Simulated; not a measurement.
Crystal: YSb.

```
Sb Y
1.0
     0.00000    3.09500    3.09500
     3.09500    0.00000    3.09500
     3.09500    3.09500    0.00000
Sb Y
1 1
Direct
  0.00000 0.00000 0.00000
  0.50000 0.50000 0.50000
```

| Quantity | Value |
| --- | --- |
| Program | unnamed code |
| Task | relaxation of cell and atoms |
| Functional | PBE |
| Potentials or basis | all-electron LAPW, scalar-relativistic |
| Basis error allowed | 0.001 eV/atom |
| k mesh | 8 × 8 × 8 |
| Occupations | fermi-dirac, width 0.05 eV |
| Spin | no spin polarisation |
| Hubbard terms | Y d U = 3 eV |

At the start: volume 29.65 Å³/atom.

**Question.** Where does the relaxation end?

**Answer.** Over 5 steps the energy falls by 30.3 meV/atom and the volume is 31.94 Å³/atom (+7.7 %); space group Fm-3m (No. 225, to 0.05 Å).

Step by step:
```
step  energy change (eV)  largest force (eV/Å)  volume (Å³)
   1              0.0000                0.0000        59.29
   2             -0.0343                0.0000        67.28
   3             -0.0603                0.0000        64.27
   4             -0.0607                0.0000        63.87
   5             -0.0607                0.0000        63.87
```

Final structure:
```
Sb Y
1.0
     0.00000    3.17271    3.17271
     3.17271    0.00000    3.17271
     3.17271    3.17271    0.00000
Sb Y
1 1
Direct
  0.00000 0.00000 0.00000
  0.50000 0.50000 0.50000
```

Caveat: U is the effective U less J, on atomic orbitals that reach past the spheres; U without spin polarisation on a metal has little footing; the U is typed as a test and isn't derived for this compound.

Timing: the PBE+U cell relaxation behind this (2 atoms in its input) needed 34 s of wall time on one thread of Arm Neoverse V2, with a peak memory of 0.34 GiB. Launch command: `dft run input.yaml --threads 1 --pin off --max-ram 3072MiB --backend cpu --events-out ev --progress --plain --runs-dir out`. The host was shared, and the program was a development build.
